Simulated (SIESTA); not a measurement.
The system is GaAgS2.

```
Ag Ga S
1.0
    -2.75698    2.75698    4.93277
     2.75698   -2.75698    4.93277
     2.75698    2.75698   -4.93277
Ag Ga S
2 2 4
Direct
  0.75000 0.25000 0.50000
  0.00000 0.00000 0.00000
  0.25000 0.75000 0.50000
  0.50000 0.50000 0.00000
  0.17900 0.62500 0.05400
  0.87500 0.82100 0.44600
  0.57100 0.12500 0.94600
  0.37500 0.42900 0.55400
```

The cell isn't the ideal one: volume scaled by 0.88.

* Program: SIESTA 5.4.2
* Task: relaxation of the atoms
* Functional: RPBE
* Potentials or basis: PseudoDojo 0.5 standard (PBE files)
* Basis: DZDP (energy shift 0.005 Ry)
* Grid cutoff: 800 Ry
* Energy shift: 0.005 Ry
* k mesh: 5 × 5 × 5
* Occupations: fermi-dirac, width 0.05 eV
* Spin: no spin polarisation

At the start: volume 18.75 Å³/atom.

**Question.** Where does the relaxation end?

**Answer.** Over 4 steps the energy falls by 70.2 meV/atom; space group I-42d (No. 122, to 0.05 Å).

The path:
```
step  energy change (eV)  largest force (eV/Å)
   1              0.0000                2.0602
   2             -0.2956                1.4253
   3             -0.5616                0.0369
   4             -0.5617                0.0073
```

Final structure:
```xyz
8
Lattice="-2.7570 2.7570 4.9328 2.7570 -2.7570 4.9328 2.7570 2.7570 -4.9328" Properties=species:S:1:pos:R:3 pbc="T T T"
Ag    0.0000    2.7570    2.4664
Ag    0.0000    0.0000    0.0000
Ga    2.7570    0.0000    2.4664
Ga    0.0000    0.0000    4.9328
S     1.3785   -1.2155    3.6996
S     1.2155    1.3785    6.1660
S     1.3785    3.9725   -1.2332
S     1.5415    1.3785    1.2332
```

Caveat: semicore shells carry a single zeta, which can move pressures by several GPa and volumes by a few percent; the potentials were made for another functional, which shifts forces and pressure; the basis of atomic orbitals isn't converged, which shifts pressures, moduli and gaps.

Cost: the RPBE relaxation behind this (8 atoms in its input) took 15 min of wall time on one thread of Arm Neoverse V1. The command was `siesta GaAgS2.fdf > GaAgS2.out 2>&1`. The host was shared with other jobs, which can slow a run.
